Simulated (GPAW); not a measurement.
A run of GPAW 26.7.0:

Contents of run.py:

```python
from ase import Atoms
from ase.dft.bandgap import bandgap
from ase.io import write
from ase.units import GPa
from gpaw import GPAW, PW

atoms = Atoms(['Au', 'Te', 'Te'],
              cell=[[3.59735, -2.2073, 0.0],
                    [3.59735, 2.2073, 0.0],
                    [-0.0033627501, 0.0, 5.0702988849]],
              scaled_positions=[[0.0, 0.0, 0.0],
                                [0.31065, 0.31065, 0.71167],
                                [0.68935, 0.68935, 0.28833]],
              pbc=True)

calc = GPAW(mode=PW(450),
            xc='LDA',
            kpts={'size': (6, 6, 4), 'gamma': True},
            occupations={'name': 'fermi-dirac', 'width': 0.05},
            nbands=23,
            maxiter=120,
            txt='gpaw.txt')
atoms.calc = calc
energy = atoms.get_potential_energy()
forces = atoms.get_forces()
stress = atoms.get_stress()
calc.write('gs.gpw')
write('result.traj', atoms)
print(f'Energy: {energy:.6f} eV')
print('Forces (eV/A):')
print(forces.round(4))
print('Stress (GPa):', (stress / GPa).round(3))
print('Fermi level:', round(calc.get_fermi_level(), 4), 'eV')
print(f'Gap: {bandgap(calc)[0]:.4f} eV, direct: {bandgap(calc, direct=True)[0]:.4f} eV')
```

Potentials or basis: the program's PAW data sets (release 1.2.1) made for this functional, pw.

The run is started by

```sh
$ OMP_NUM_THREADS=1 python run.py
```

Hardware: 1 thread of Arm Neoverse V1 (shared host).

Estimate the wall time of this run.

It took 35 s on 1 thread of Arm Neoverse V1, with other jobs on the host, peak memory 0.18 GiB. Counts: scf iterations 9, plane waves 1767, bands 23, k points 47.
